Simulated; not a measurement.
**Ba2N: how well frozen cores do**

Does the method matter for Ba2N? The same cell, functional and mesh are run with LAPW, all electrons, PAW with frozen cores and datasets made for this crystal.

Computed with an electronic-structure code (DFT LDA, scalar-relativistic, unless a step's input says otherwise).

### Step 1. The starting structure

It takes space group R-3m (No. 166, trigonal). Conventional cell: a = 3.991 Å, b = 3.991 Å, c = 22.079 Å, α = 90.00°, β = 90.00°, γ = 120.00°. Around Ba (site symmetry 3m) lie 3 N at 2.73 Å. Around N (site symmetry -3m) lie 6 Ba at 2.73 Å.

As a file:

```cif
data_structure
_symmetry_space_group_name_H-M 'P 1'
_symmetry_Int_Tables_number 1
_cell_length_a 7.7119
_cell_length_b 7.7119
_cell_length_c 7.7119
_cell_angle_alpha 29.991
_cell_angle_beta 29.991
_cell_angle_gamma 29.991
_cell_volume 101.51
loop_
_atom_site_label
_atom_site_type_symbol
_atom_site_fract_x
_atom_site_fract_y
_atom_site_fract_z
_atom_site_occupancy
Ba1 Ba 0.26690 0.26690 0.26690 1
Ba2 Ba 0.73310 0.73310 0.73310 1
N1 N 0.00000 0.00000 0.00000 1
```

The structure is an experimental refinement, used without relaxation.

Atoms are numbered in the order of the input: Ba1, Ba2, N3.

### Step 2. LAPW, all electrons

input.yaml

```yaml
crystal:
  lattice:
    - [1.9953990947, 1.1520442045, 7.35967]
    - [-1.9953990947, 1.1520442045, 7.35967]
    - [0.0, -2.3040884089, 7.35967]
  atoms:
    - { symbol: Ba, position: [0.2669, 0.2669, 0.2669] }
    - { symbol: Ba, position: [0.7331, 0.7331, 0.7331] }
    - { symbol: "N", position: [0.0, 0.0, 0.0] }
kpoints:
  mp_grid: { grid: [9, 9, 9] }
  band_path:
    path:
      - [0.0, 0.0, 0.0]
      - [0.5, 0.5, 0.5]
      - [0.8169979118, 0.1830020882, 0.5]
      - [0.5, -0.1830020882, 0.1830020882]
      - [0.5, 0.0, 0.0]
      - [0.0, 0.0, 0.0]
      - [0.3415010441, -0.3415010441, 0.0]
      - [0.6584989559, 0.0, 0.3415010441]
      - [0.5, 0.0, 0.5]
    npoints: 14
scf:
  occupations: { method: fermi_dirac, width: 0.02 }
hamiltonian:
  xc: lda
  pseudopotentials: { kind: all_electron, lapw: { basis_error: 0.001 } }
output:
  forces: true
  stress: true
  eigenvalues: true
  populations: true
  dos: { projected: true, de: 0.2, e_range: [-14, 8] }
```

Started as:

```console
dft run input.yaml --threads 1 --pin off --max-ram 4096MiB --backend cpu --events-out ev --progress --plain --runs-dir out
```

What it wrote (excerpt; [...] marks lines left out):

```text
Ba: projections on atomic orbitals take those of the free atom 1s2 2s2 2p6 3s2 3p6 3d10 4s2 4p6 4d10 5s2 5p6 6s2, of charge +0.00 (hamiltonian.pseudopotentials.projection_atoms)
N: projections on atomic orbitals take those of the free atom 1s2 2s2 2p3, of charge +0.00 (hamiltonian.pseudopotentials.projection_atoms)
LAPW: plane waves up to 7.117 Å⁻¹, error target 1.0e-3 eV per atom; small_component_spin mean_spin; N in spheres of 1.268 Å, 5 of its electrons in bands, Dirac shells []; Ba in spheres of 1.463 Å, 28 of its electrons in bands, Dirac shells []
[...]
Pseudopotentials: kind: all_electron
Pseudopotential: Ba, LAPW, valence charge 28, Koelling and Harmon's equation, gaussian nucleus
Pseudopotential: N, LAPW, valence charge 5, Koelling and Harmon's equation, gaussian nucleus
Functional definition: SPW92
[...]
Crystal: 3 atoms, lattice volume = 101.510 Å³
Basis set: ecut = 193.00810118144508 eV, 611 PW (Γ), FFT grids on a1−a3, a2−a3, a3, exchange–correlation at level 2
Bands: 37, of which v1, the nominal top of the filled ones, is band 31 counted from 1 (30 counted from 0)
Symmetry: 12 space group operations
Space group: R-3m (ITA 166), of the structure as read, at distance tolerance 4.7e-5 Å
k-points: 85 of 729
[...]
SCF iter   1: F=—  HF=-443892.809232 eV  |F-HF|=—  |Δ(HF+E_count)|=         —  Δρ=6.37e-2  dr2=1.84e1  ethr=3.01e-2  ⟨swp⟩=2.0  Hψ=20543  notcnv=0
[...]
the basis was enlarged: its passes take 5.7 MiB over the memory plan, 1 of 1 planned eigensolver slots
[...]
SCF iter  11: F=-443886.721032 eV  HF=-443886.721032 eV  |F-HF|=1.47e-8  |Δ(HF+E_count)|=   2.26e-7  Δρ=1.04e-6  dr2=5.94e-9  ethr=1.68e-9  ⟨swp⟩=2.9  Hψ=10308  notcnv=0
[...]
NSCF: frozen V_eff on 113 k-points
SCF converged after 11 iterations
Free energy (F): -443886.721032 eV
[...]
E sigma→0 (E₀):  -443886.719948 eV
Entropy (-TS):   -0.002167 eV (-0.722 meV/atom)
Fermi energy:    10.196436 eV
[...]
--- Forces (eV/Å), atoms counted from 1 ---
  atom   1  Ba     0.00000000     0.00000000     0.22260617
  atom   2  Ba     0.00000000    -0.00000000    -0.22260617
  atom   3  N     -0.00000000     0.00000000     0.00000000
[...]
--- Stress (GPa, compression-positive) ---
       -2.374591       0.000000       0.000000
        0.000000      -2.374591       0.000000
        0.000000       0.000000      -0.977148
  P = ⅓ Tr σ = -1.9088 GPa (-19.088 kbar)
--- Band table (eV; the first three rows and the last of 85) ---
[...]
--- Löwdin populations: 3 sites ---
  site symbol       q [e]
     0     Ba     54.6149
     1     Ba     54.6149
     2      N      8.6942
  spilling = 0.009041 (of n_electrons = 119.000000)
```

Run time: 70 s. Hardware: 1 thread of Arm Neoverse V2, shared host; peak memory 0.56 GiB.

In short: pressure -1.91 GPa; no gap; largest force 0.223 eV/Å.

At the corners of the path (eV, zero at the Fermi level):

```tsv
point	band 27	band 28	band 29	band 30	band 31	band 32	band 33
Γ	-10.95	-2.92	-2.10	-2.10	-1.52	1.71	1.90
T	-10.88	-3.02	-2.10	-2.10	-0.67	0.35	2.09
H2	-10.75	-1.91	-1.78	-1.53	0.84	0.96	1.31
H0	-10.75	-1.91	-1.78	-1.53	0.84	0.96	1.31
L	-10.93	-2.36	-1.72	-1.54	0.07	0.76	1.35
Γ	-10.95	-2.92	-2.10	-2.10	-1.52	1.71	1.90
S0	-10.75	-1.88	-1.80	-1.52	0.80	1.04	1.29
S2	-10.75	-1.88	-1.80	-1.52	0.80	1.04	1.29
F	-10.95	-2.49	-1.75	-1.57	-0.18	0.53	1.38
```

States per cell in windows of 1 eV (zero at the Fermi level; grid of 0.20 eV, so sharp peaks spill over the borders):

```tsv
from	to	total	N 2p	Ba 6s
-10	-9	0.00	0.00	0.00
-9	-8	0.00	0.00	0.00
-8	-7	0.00	0.00	0.00
-7	-6	0.00	0.00	0.00
-6	-5	0.00	0.00	0.00
-5	-4	0.00	0.00	0.00
-4	-3	0.00	0.00	0.00
-3	-2	1.95	1.26	0.44
-2	-1	4.07	3.22	0.20
-1	0	0.74	0.12	0.38
0	1	2.83	0.14	0.65
1	2	2.55	0.15	0.35
2	3	2.62	0.17	0.33
3	4	3.08	0.13	0.21
```

### Step 3. PAW with frozen cores

input.yaml: that of step 2 with these lines changed.

```diff
@@ -27,3 +27,3 @@
   xc: lda
-  pseudopotentials: { kind: all_electron, lapw: { basis_error: 0.001 } }
+  pseudopotentials: { kind: paw }
 output:
@@ -32,3 +32,9 @@
   eigenvalues: true
+  efg: { contact_densities: true }
   populations: true
+  bader: true
   dos: { projected: true, de: 0.2, e_range: [-14, 8] }
+  write_density: true
+  write_potential: true
+  elf: true
+  volumetric_format: npy
```

Started as:

```console
dft run input.yaml --threads 1 --pin off --max-ram 4096MiB --backend cpu --events-out ev --progress --plain --runs-dir out
```

What it wrote:

```text
basis.fft_grid_basis auto: the FFT boxes are laid along the combinations [[1, -1, 0], [0, 1, 0], [0, -1, 1]] of the cell's own vectors, 3.991, 7.712 and 3.991 Å long. The dense box has 27×54×27 points. Along the cell's own vectors, as sized, it would have 54×54×54, 4.00 times as many. Of the 12 symmetry operations that the crystal satisfies within crystal.symmetry.tolerance (time reversal apart; of a slab, those that keep its plane) the dense box along the cell's own vectors carries 12, and the one as laid loses 8 of those. basis.fft_grid_basis: typed keeps the cell's own vectors: state it where this run's energies or levels are differenced outside the engine with another run's, or held beside a run that keeps those vectors. Those combinations have planes normal to reciprocal vector 3, as the cell's own vectors have. Each planar average written beside output.write_density, output.write_potential has a row for each plane of the box: 27. The volumetric files lie along those combinations, not along the cell's own vectors: a cube or XSF file states them, and fields.json those of NumPy files.
Ba: output.efg is read without spin–orbit coupling, which moves field gradients at and beside such atoms by some per cent and up to a factor of two; PAW files take it under magnetization.noncollinear and magnetization.spin_orbit
Engine: dft
Pseudopotentials: kind: paw
Pseudopotential: Ba, paw, valence charge 10, recommended cutoff 420 eV (normal)
Pseudopotential: N, paw, valence charge 5, recommended cutoff 420 eV (normal)
Functional definition: SPW92
  exchange = slater_x
  correlation = pw_c
Crystal: 3 atoms, lattice volume = 101.510 Å³
Basis set: ecut = 420 eV, 1987 PW (Γ), FFT grids on a1−a2, a2, −a2+a3
Bands: 17, of which v1, the nominal top of the filled ones, is band 13 counted from 1 (12 counted from 0)
Symmetry: 12 space group operations
Space group: R-3m (ITA 166), of the structure as read, at distance tolerance 4.7e-5 Å
k-points: 85 of 729
Non-local potential: Ba, projectors of the file, l = 0: 3, l = 1: 2, l = 2: 2, l = 3: 2
Non-local potential: N, projectors of the file, l = 0: 2, l = 1: 2, l = 2: 1
PAW form: soft (Blöchl's): semilocal exchange-correlation on the pseudo side does not see the compensation charge
PAW frozen core: Ba, regenerated for the run's functional, and the local potential with it (the file was generated under x = pbe(κ = 0.804, μ = 0.2195149727645171), c = pbe(β = 0.06672455060314922))
PAW frozen core: N, regenerated for the run's functional, and the local potential with it (the file was generated under x = pbe(κ = 0.804, μ = 0.2195149727645171), c = pbe(β = 0.06672455060314922))
PAW one-centre angular grid: Ba, 194 points (default); XC on 64 Gauss nodes
PAW one-centre angular grid: N, 110 points (default); XC on 64 Gauss nodes
Initial density: superposition of atomic densities (neutral atoms: chi_scale 0, normalization atom), corrected by the library's trained network
Initial wavefunctions: pseudopotential atomic-orbital guess
Functional: x = slater, c = lda
SCF iter   1: F=—  HF=-11934.732480 eV  |F-HF|=—  |Δ(HF+E_count)|=         —  Δρ=1.15e-2  dr2=2.29e-1  ethr=1.77e-3  ⟨swp⟩=7.9  Hψ=9404  notcnv=0
preconditioner: auto → Kerker (q_TF=auto, 2.160 Å⁻¹)  [metal: Δε(μ)=0.013 eV  Ē_g=10.882 eV  σ=0.020 eV  W_gap=0.17  n_scr=22 (ndim 8)  ℏωp=16.9 eV  f_vac=0.000  D(μ)=2.13/eV (n_scr^D=16)]
SCF iter   2: F=—  HF=-11934.701330 eV  |F-HF|=—  |Δ(HF+E_count)|=   3.12e-2  Δρ=5.98e-3  dr2=2.78e-2  ethr=9.15e-4  ⟨swp⟩=2.5  Hψ=2862  notcnv=0  defer=5
SCF iter   3: F=—  HF=-11934.696197 eV  |F-HF|=—  |Δ(HF+E_count)|=   5.13e-3  Δρ=1.71e-3  dr2=3.02e-3  ethr=1.11e-4  ⟨swp⟩=2.2  Hψ=2169  notcnv=0  defer=5
SCF iter   4: F=—  HF=-11934.695680 eV  |F-HF|=—  |Δ(HF+E_count)|=   5.17e-4  Δρ=3.19e-4  dr2=2.44e-4  ethr=1.21e-5  ⟨swp⟩=2.9  Hψ=2244  notcnv=0  defer=5
SCF iter   5: F=—  HF=-11934.695677 eV  |F-HF|=—  |Δ(HF+E_count)|=   3.43e-6  Δρ=8.70e-5  dr2=1.19e-5  ethr=9.76e-7  ⟨swp⟩=2.0  Hψ=1669  notcnv=0  defer=5
SCF iter   6: F=—  HF=-11934.695679 eV  |F-HF|=—  |Δ(HF+E_count)|=   2.23e-6  Δρ=2.13e-5  dr2=9.97e-7  ethr=4.76e-8  ⟨swp⟩=2.6  Hψ=2324  notcnv=0  defer=5
SCF iter   7: F=-11934.695679 eV  HF=-11934.695679 eV  |F-HF|=3.57e-8  |Δ(HF+E_count)|=   9.33e-9  Δρ=4.38e-6  dr2=6.73e-8  ethr=4.00e-10  ⟨swp⟩=10.2  Hψ=11796  notcnv=0
SCF 1 converged in 7 iterations: F = -11934.695679 eV  dr2 = 6.73e-8
NSCF: frozen V_eff on 113 k-points
SCF converged after 7 iterations
Free energy (F): -11934.695679 eV
Harris-Foulkes:  -11934.695679 eV  (|F-HF|=3.57e-8)
Internal energy: -11934.693516 eV  (E = F + TS)
E sigma→0 (E₀):  -11934.694598 eV
Entropy (-TS):   -0.002163 eV (-0.721 meV/atom)
Fermi energy:    7.898750 eV
--- Per-component energies (eV) ---
  E_band       = -109.158561
  E_kinetic    = 465.814394
  E_local      = -1197.404739  (includes V_loc(G=0)·N_el)
  E_nonlocal   = 167.973163
  E_hartree    = 449.425046
  E_xc         = -393.317852
  E_vxc        = -347.870313  (∫ρ·V_xc dr)
  E_paw        = -10232.867040  (= ΣΔE_a)
  E_vpaw       = -96.514691  (= ΣTr[D̂ρ^β])
  E_aug_tail   = 0.000080  (compensation charges beyond the density's cutoff)
  E_ewald      = -1194.961643
  E_core_change = 0.645075  (= ΣΔE_core)
  E_smearing   = -0.002163  (= −TS)
  E_closure    = 0.000000  (closes the sum)
  Σ components = -11934.695679   (vs F -11934.695679, Δ=0.00e0)
--- Forces (eV/Å), atoms counted from 1 ---
  atom   1  Ba     0.00000000     0.00000000     0.22380690
  atom   2  Ba     0.00000000    -0.00000000    -0.22380690
  atom   3  N     -0.00000000     0.00000000    -0.00000000
  max |Σ_I F_I| component: 5.55e-17 eV/Å
--- Stress (GPa, compression-positive) ---
       -2.381418       0.000000       0.000000
        0.000000      -2.381418       0.000000
        0.000000       0.000000      -0.985592
  P = ⅓ Tr σ = -1.9161 GPa (-19.161 kbar)
--- PAW observables at the nuclei: V_zz in 10²¹ V/m², potentials from the cell's mean, atoms counted from 1 ---
  atom   1  Ba V_zz =    -5.642429   η = 0.0000   by run symmetry: allowed
            electrostatic potential = -9622.840153 V   contact ρ = 2057522.544628 e/Å³
  atom   2  Ba V_zz =    -5.642429   η = 0.0000   by run symmetry: allowed
            electrostatic potential = -9622.840153 V   contact ρ = 2057522.544628 e/Å³
  atom   3  N  V_zz =    +0.226054   η = 0.0000   by run symmetry: allowed
            electrostatic potential = -516.464875 V   contact ρ = 1393.841647 e/Å³
--- Band table (eV; the first three rows and the last of 85) ---
  k-point 0: bands = ["-20.2437", "-20.0505", "-6.7019", "-4.9498", "-4.9498", "-4.8647", "-4.8183", "-4.8183", "-3.0481", "4.9748", "5.7967", "5.7967", "6.3761", "9.6036", "9.8011", "10.2797", "10.2797"]
  k-point 1: bands = ["-20.2243", "-20.0416", "-6.6793", "-5.1487", "-5.0034", "-4.9792", "-4.8381", "-4.8267", "-2.9657", "5.1864", "5.5654", "5.8611", "6.8570", "9.3119", "9.7748", "10.1531", "10.4530"]
  k-point 2: bands = ["-20.1732", "-20.0204", "-6.6626", "-5.5366", "-5.2376", "-5.1192", "-4.8649", "-4.8576", "-2.8886", "5.3687", "5.8275", "6.0012", "7.3877", "8.7433", "9.6920", "10.2608", "10.7031"]
  k-point 84: bands = ["-20.2196", "-20.0467", "-6.6300", "-5.1770", "-5.0020", "-4.9789", "-4.9074", "-4.8282", "-2.9243", "5.1039", "5.7552", "5.8643", "7.2030", "8.6409", "9.2858", "10.5673", "10.6120"]
--- Löwdin populations: 3 sites ---
  site symbol       q [e]
     0     Ba      8.6132
     1     Ba      8.6132
     2      N      6.6966
  spilling = 0.043082 (of n_electrons = 25.000000)
--- Bader charges: 3 sites ---
  site symbol  charge [e]  shift [e]
     0     Ba      0.8554     0.0000
     1     Ba      0.8553     0.0000
     2      N     -1.7107     0.0000
  estimated error of the sums over rays = 1.7e-4 e
```

Wall time 29 s (1 thread of Arm Neoverse V2, shared host); peak memory 0.46 GiB.

Result: pressure -1.92 GPa; no gap; largest force 0.224 eV/Å; Vzz Ba1 -5.64 (η = 0.00), N3 0.23 (η = 0.00) (10²¹ V/m²).

```tsv
atom	Bader charge (e)	basin volume (Å³)
Ba1	+0.86	41.21
N3	-1.71	19.09
```

The fields are shown in the conventional cell of this run's space group, carried over from its grid by interpolation.

Density in a lattice plane of the grid's cell (edges 3.99 and 22.08 Å, at 0.000 of the third edge), which holds Ba and N.

Values in e/Å³, 12 rows by 6 columns:
```
0.05 0.06 0.18 0.38 0.18 0.06
0.03 0.03 0.03 0.03 0.03 0.03
0.84 1.28 0.19 0.04 0.19 1.28
0.14 0.11 0.15 0.24 0.15 0.11
0.02 0.05 0.18 0.34 0.18 0.05
0.03 0.03 0.03 0.03 0.03 0.03
0.02 0.05 0.18 0.34 0.18 0.05
0.14 0.11 0.15 0.24 0.15 0.11
0.84 1.28 0.19 0.04 0.19 1.28
0.03 0.03 0.03 0.03 0.03 0.03
0.05 0.06 0.18 0.38 0.18 0.06
3.49 1.28 0.16 0.07 0.16 1.28
```
Columns run along the first of these edges and rows up along the second, over one cell in 6 and 12 even steps from the bottom left corner. Atoms in the plane (fractional): Ba at (0.00, 0.27), Ba at (0.00, 0.73), N at (0.00, 0.00).

ELF in the same plane.

Ten even steps from ' ' (0.01) to '@' (0.88):
```
##--::##::--
    ::**::  
==--::::::--
::....::....
::@@==  ==@@
@@%%..==..%%
    ::::::  
    ==**==  
..  ......  
##**==--==**
..  ......  
    ==**==  
    ::::::  
@@%%..==..%%
::@@==  ==@@
::....::....
==--::::::--
    ::**::  
##--::##::--
  @@--  --@@
```
Columns run along the first of these edges and rows up along the second, over one cell in 6 and 20 even steps from the bottom left corner. Atoms in the plane (fractional): Ba at (0.00, 0.27), Ba at (0.00, 0.73), N at (0.00, 0.00).

Both are smooth fields of the valence electrons: close to the nuclei they are not physical.

Maxima of ELF outside the ion cores: 0.83 in the shell around N, 0.7 Å from N; 0.67 between the atoms, 3.2 Å from Ba.

### Step 4. Datasets made for this crystal

input.yaml: that of step 3 with these lines changed.

```diff
@@ -22,3 +22,3 @@
       - [0.5, 0.0, 0.5]
-    npoints: 14
+    npoints: 8
 scf:
@@ -27,3 +27,3 @@
   xc: lda
-  pseudopotentials: { kind: paw }
+  pseudopotentials: { kind: all_electron, datasets: crystal }
 output:
@@ -33,8 +33 @@
   efg: { contact_densities: true }
-  populations: true
-  bader: true
-  dos: { projected: true, de: 0.2, e_range: [-14, 8] }
-  write_density: true
-  write_potential: true
-  elf: true
-  volumetric_format: npy
```

Started as:

```console
dft run input.yaml --threads 1 --pin off --max-ram 4096MiB --backend cpu --events-out ev --progress --plain --runs-dir out
```

What it wrote (excerpt; [...] marks lines left out):

```text
[...]
Ba: output.efg is read without spin–orbit coupling, which moves field gradients at and beside such atoms by some per cent and up to a factor of two; PAW files take it under magnetization.noncollinear and magnetization.spin_orbit
[...]
Pseudopotentials: kind: all_electron
Pseudopotential: Ba, paw, valence charge 10, recommended cutoff 260 eV (normal), Koelling and Harmon's equation, gaussian nucleus
Pseudopotential: N, paw, valence charge 5, recommended cutoff 260 eV (normal), Koelling and Harmon's equation, gaussian nucleus
Functional definition: SPW92
[...]
Crystal: 3 atoms, lattice volume = 101.510 Å³
Basis set: ecut = 260 eV, 973 PW (Γ), FFT grids on a1−a3, a2−a3, a3
Bands: 17, of which v1, the nominal top of the filled ones, is band 13 counted from 1 (12 counted from 0)
Symmetry: 12 space group operations
[...]
--- Stress (GPa, compression-positive) ---
       -2.377705       0.000000       0.000000
        0.000000      -2.377705       0.000000
        0.000000       0.000000      -0.980021
  P = ⅓ Tr σ = -1.9118 GPa (-19.118 kbar)
--- PAW observables at the nuclei: V_zz in 10²¹ V/m², potentials from the cell's mean, atoms counted from 1 ---
  atom   1  Ba V_zz =    -5.716352   η = 0.0000   by run symmetry: allowed
            electrostatic potential = -9617.842778 V   contact ρ = 2057107.960509 e/Å³
  atom   2  Ba V_zz =    -5.716352   η = -0.0000   by run symmetry: allowed
            electrostatic potential = -9617.842778 V   contact ρ = 2057107.960509 e/Å³
  atom   3  N  V_zz =    +0.227263   η = 0.0000   by run symmetry: allowed
            electrostatic potential = -514.439769 V   contact ρ = 1394.097977 e/Å³
--- Band table (eV; the first three rows and the last of 85) ---
  k-point 0: bands = ["-17.9448", "-17.7516", "-4.4037", "-2.6517", "-2.6517", "-2.5673", "-2.5200", "-2.5200", "-0.7492", "7.2723", "8.0942", "8.0942", "8.6744", "11.9016", "12.0992"]
[...]
```

Run time: 32 s. Hardware: 1 thread of Arm Neoverse V2, shared host; peak memory 0.76 GiB.

In short: pressure -1.91 GPa; no gap; largest force 0.223 eV/Å; Vzz Ba1 -5.72 (η = 0.00), N3 0.23 (η = 0.00) (10²¹ V/m²).

```tsv
atom	contact density (e/Å³)
Ba1	2057108
N3	1394.098
```

### Step 5. Side by side

| method | pressure (GPa) | largest force (eV/Å) | Vzz Ba1 (10²¹ V/m²) | Vzz N3 (10²¹ V/m²) | SCF cycles, by the record's count |
| --- | --- | --- | --- | --- | --- |
| LAPW | -1.91 | 0.223 | – | – | 11 |
| PAW | -1.92 | 0.224 | -5.64 | 0.23 | 7 |
| crystal datasets | -1.91 | 0.223 | -5.72 | 0.23 | 13 |

### Step 6. Outcome

```
           quantity                                               value
           pressure   LAPW -1.91, PAW -1.92, crystal datasets -1.91 GPa
         gap (LAPW)                                                none
      largest force  LAPW 0.223, PAW 0.224, crystal datasets 0.223 eV/Å
Bader charges (PAW)                               Ba1 +0.86, N3 -1.71 e
  highest ELF (PAW)                                 0.83, 0.72 Å from N
```

What this shows: At this geometry the cell is under tension of 1.9 GPa, so it would shrink if let go. With 61 electrons in the bands of a cell, and no spin, a band must be partly filled: it is a metal at this level. The field gradient at Ba1, the largest by crystal datasets, is -5.64 by PAW and -5.72 by crystal datasets (10²¹ V/m²), within 5 %. No spin–orbit coupling: at heavy atoms the gradients can be off by tens of per cent for that reason. In pressure, PAW differs from LAPW by less than 0.01 GPa. The forces differ by at most 2 meV/Å in a component, on a largest force of 0.223 eV/Å. LAPW took about 2.4 times as long as PAW (70 s against 29 s, on a shared host and with the outputs that each input asks for). Spin-orbit coupling is left out, though the cell holds Ba; in elements this heavy it can shift bands and gaps by tenths of an eV.
